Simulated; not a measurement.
# HfS₂ with one F guest: a line through a two-coordinate scan, part 3 of 3

Aim: follow the energy of HfS₂ with one F guest (13 atoms in the cell, cell charge −1) along one coordinate, place of F13 along a2, with the other held at place of F13 along a1 = 0.333.

DFT PBE+D3(BJ), scalar-relativistic, plane waves, PAW.

### 13 The run at (4/12, 9/12) of the map's two axes

Input file input.yaml:

```yaml
crystal:
  lattice:
    - [-3.6063452515, 0.0, 5.7701083843]
    - [-3.6063452515, 0.0, -5.7701083843]
    - [3.6063452515, -6.2463732052, 0.0]
  atoms:
    - { symbol: Hf, position: [0.0, 0.0, 0.5] }
    - { symbol: Hf, position: [0.0, 0.0, 1.0] }
    - { symbol: Hf, position: [0.5, 0.5, 0.5] }
    - { symbol: Hf, position: [0.5, 0.5, 1.0] }
    - { symbol: S, position: [0.5404901793, 0.792843154, 0.3333333333] }
    - { symbol: S, position: [0.5404901793, 0.792843154, 0.8333333333] }
    - { symbol: S, position: [0.0404901793, 0.292843154, 0.3333333333] }
    - { symbol: S, position: [0.0404901793, 0.292843154, 0.8333333333] }
    - { symbol: S, position: [0.4595098207, 0.207156846, 0.1666666667] }
    - { symbol: S, position: [0.4595098207, 0.207156846, 0.6666666667] }
    - { symbol: S, position: [0.9595098207, 0.707156846, 0.1666666667] }
    - { symbol: S, position: [0.9595098207, 0.707156846, 0.6666666667] }
    - { symbol: F, position: [0.3333333333, 0.0, 1.0416666667] }
total_charge: -1
basis:
  ecutwfc: 420
kpoints:
  mp_grid: { grid: [4, 4, 4] }
hamiltonian:
  xc: pbe
  dispersion: d3bj
scf:
  occupations: { method: gaussian, width: 0.05 }
output:
  forces: true
  stress: true
  eigenvalues: true
  write_density: true
  write_potential: true
  elf: true
  volumetric_format: npy
```

Command:

```sh
> dft run input.yaml --threads 4 --pin off --max-ram 8192MiB --backend cpu --events-out ev --progress --plain --runs-dir out
```

Output, shortened:

```text
[...]
SCF converged after 12 iterations
Free energy (F): -70910.255436 eV
[...]
E sigma→0 (E₀):  -70910.251722 eV
Entropy (-TS):   -0.007428 eV (-0.571 meV/atom)
Fermi energy:    11.400312 eV
[...]
--- Forces (eV/Å), atoms counted from 1 ---
  atom   1  Hf    -0.11555630    -0.03021762    -0.00777229
  atom   2  Hf     1.44135519     0.48905631    -2.39733416
  atom   3  Hf     0.47029594     0.49735594     0.24037346
[...]
  atom   5  S     -0.25025387    -0.01831671    -0.38253722
  atom   6  S     -0.53476499     0.11304080     0.16855742
  atom   7  S      0.11881335    -0.04636220    -0.36113638
  atom   8  S      0.06427024     0.06125527    -0.22839745
[...]
--- Stress (GPa, compression-positive) ---
       13.578009      16.015113       7.668440
       16.015114      14.602858       9.119068
        7.668440       9.119069      10.034044
  P = ⅓ Tr σ = 12.7383 GPa (127.383 kbar)
--- Band table (eV; the first three rows and the last of 36) ---
[...]
```

Run time: 14 s. Hardware: 4 threads of AMD EPYC 9R45 (Zen 5), shared host; peak memory 1.2 GiB.

### 14 Changing settings: spin_polarized true

Changes to input.yaml since step 13:

```diff
@@ -31,7 +31,5 @@
   forces: true
+  eigenvalues: true
   stress: true
-  eigenvalues: true
-  write_density: true
-  write_potential: true
-  elf: true
-  volumetric_format: npy
+magnetization:
+  spin_polarized: true
```

Command:

```sh
> dft run input.yaml --threads 4 --pin off --max-ram 8192MiB --backend cpu --events-out ev --progress --plain --runs-dir out
```

Output, shortened:

```text
Warning: RAYON_NUM_THREADS=4 ignored (pool sized by the plan → 4); use --threads N
band count auto-derived: 97 (N_el = 160.0; filled up to band 80; 96 by the electrons, moments and atoms)
[...]
[... 3 set-up lines as earlier in the session ...]
[...]
  atom   5  S     -0.25025178    -0.01835752    -0.38253807
  atom   6  S     -0.53479444     0.11305366     0.16856414
  atom   7  S      0.11881543    -0.04636179    -0.36115611
  atom   8  S      0.06430133     0.06127424    -0.22838195
[...]
--- Stress (GPa, compression-positive) ---
       13.577914      16.015184       7.668530
       16.015184      14.602563       9.118968
        7.668532       9.118970      10.034352
  P = ⅓ Tr σ = 12.7383 GPa (127.383 kbar)
--- Band table (eV; the first three rows and the last of 72) ---
[...]
```

It took 21 s on 4 threads of AMD EPYC 9R45 (Zen 5), shared host; peak memory 1.6 GiB.

| run | ending | energy change | pressure (GPa) | gap (eV) | force (eV/Å) | cycles | time |
| --- | --- | --- | --- | --- | --- | --- | --- |
| step 13 | converged | 0 | 12.7 | 0.00 | 51.13 | 12 | 14 s |
| variant | converged | 0.0 meV/atom | 12.7 | 0.00 | 51.13 | 19 | 21 s |

With the changed spin polarisation the energy stays within 0.5 meV/atom: no moment was seeded, so none could form, and both runs end non-magnetic.

### 15 Point (4/12, 10/12) of the map's two axes

Changes to input.yaml since step 13:

```diff
@@ -18,3 +18,3 @@
     - { symbol: S, position: [0.9595098207, 0.707156846, 0.6666666667] }
-    - { symbol: F, position: [0.3333333333, 0.0, 1.0416666667] }
+    - { symbol: F, position: [0.3333333333, 0.0, 1.0833333333] }
 total_charge: -1
```

Command:

```sh
> dft run input.yaml --threads 4 --pin off --max-ram 8192MiB --backend cpu --events-out ev --progress --plain --runs-dir out
```

Output, shortened:

```text
Warning: RAYON_NUM_THREADS=4 ignored (pool sized by the plan → 4); use --threads N
[...]
[... 5 set-up lines as earlier in the session ...]
[...]
Crystal: 13 atoms, lattice volume = 259.962 Å³
[...]
  atom   5  S     -0.20681164    -0.11019664    -0.29588130
  atom   6  S     -0.39760690    -0.18361275    -0.03791967
  atom   7  S      0.12367652    -0.00391507    -0.33837156
  atom   8  S      0.02981767     0.10191923    -0.32779440
[...]
--- Stress (GPa, compression-positive) ---
       26.125396      16.152268      12.621373
       16.152267       7.474038       7.322456
       12.621372       7.322456      11.869465
  P = ⅓ Tr σ = 15.1563 GPa (151.563 kbar)
--- Band table (eV; the first three rows and the last of 36) ---
[...]
```

Wall time 16 s (4 threads of AMD EPYC 9R45 (Zen 5), shared host); peak memory 1.2 GiB.

### 16 Point (4/12, 11/12) of the map's two axes

Changes to input.yaml since step 15:

```diff
@@ -18,3 +18,3 @@
     - { symbol: S, position: [0.9595098207, 0.707156846, 0.6666666667] }
-    - { symbol: F, position: [0.3333333333, 0.0, 1.0833333333] }
+    - { symbol: F, position: [0.3333333333, 0.0, 1.125] }
 total_charge: -1
@@ -33,5 +33 @@
   eigenvalues: true
-  write_density: true
-  write_potential: true
-  elf: true
-  volumetric_format: npy
```

Command:

```sh
> dft run input.yaml --threads 4 --pin off --max-ram 8192MiB --backend cpu --events-out ev --progress --plain --runs-dir out
```

Output, shortened:

```text
Warning: RAYON_NUM_THREADS=4 ignored (pool sized by the plan → 4); use --threads N
[...]
[... 5 set-up lines as earlier in the session ...]
[...]
Crystal: 13 atoms, lattice volume = 259.962 Å³
[...]
  atom   5  S     -0.12763963    -0.24743209    -0.09228013
  atom   6  S     -0.24880352    -0.42634452    -0.11524525
  atom   7  S      0.09662413     0.05167033    -0.23847573
  atom   8  S     -0.00137153     0.10494654    -0.35608742
[...]
--- Stress (GPa, compression-positive) ---
       28.193418       7.553617      11.713284
        7.553619      -0.012390       2.140743
       11.713281       2.140741      10.063804
  P = ⅓ Tr σ = 12.7483 GPa (127.483 kbar)
--- Band table (eV; the first three rows and the last of 36) ---
[...]
```

Run time: 10 s. Hardware: 4 threads of AMD EPYC 9R45 (Zen 5), shared host; peak memory 1.2 GiB.

### 17 The line in numbers

What follows sums up all 3 parts.

| place of F13 along a2 | step | energy (eV) | slope (eV per unit fraction) | band gap on the k-mesh (eV) | largest force on an atom (eV/Å) |
| --- | --- | --- | --- | --- | --- |
| 0.000 | 3 | 3.9 | −39 | 0.00 | 27 |
| 0.083 | 4 | 1.5 | −18 | 0.00 | 12 |
| 0.167 | 5 | 0.5 | −7 | 0.00 | 6 |
| 0.250 | 6 | 0.16 | −3 | 0.04 | 5 |
| 0.333 | 7 | 0.0 | 0 | 0.24 | 4 |
| 0.417 | 8 | 0.15 | 3 | 0.03 | 5 |
| 0.500 | 9 | 0.5 | 7 | 0.00 | 6 |
| 0.583 | 11 | 1.5 | 18 | 0.00 | 12 |
| 0.667 | 12 | 3.9 | 39 | 0.00 | 27 |
| 0.750 | 13 | 7.5 | 42 | 0.00 | 51 |
| 0.833 | 15 | 9.6 | 0 | 0.00 | 64 |
| 0.917 | 16 | 7.5 | −42 | 0.00 | 51 |

Energies count from the lowest point of the line. Slopes come from the forces (and the stress, where the cell changes), not from differences of energies.

| run | outcome |
| --- | --- |
| step 10, run with mixing.algorithm broyden, mixing.beta 0.2, mixing.ndim 4 (against step 9) | 0.0 meV/atom |
| step 14, run with spin_polarized true (against step 13) | 0.0 meV/atom |

What this shows: The lowest point of the line is at 0.333. Energies and slopes round the minimum, fitted together, put the minimum at 0.3354, with a curvature of about 52 eV per (unit fraction)². The highest point computed, at 0.833, lies 9.6 eV above the lowest. The gap on the mesh reads zero on part of the line; semilocal functionals close small gaps early. This is one cut through a surface in two coordinates; the map's lowest point lies off it. The host is rigid and the atom is kept to this plane, so wells and barriers of the map are not those of diffusion. The cell is charged and small, and no correction for images or background is made. The gap on the mesh closes on part of the grid. These runs have no spin-orbit coupling; with Hf it would split and shift bands. Where forces pass 15 eV/Å atoms stand far too close, the PAW spheres overlap strongly and those numbers are rough.
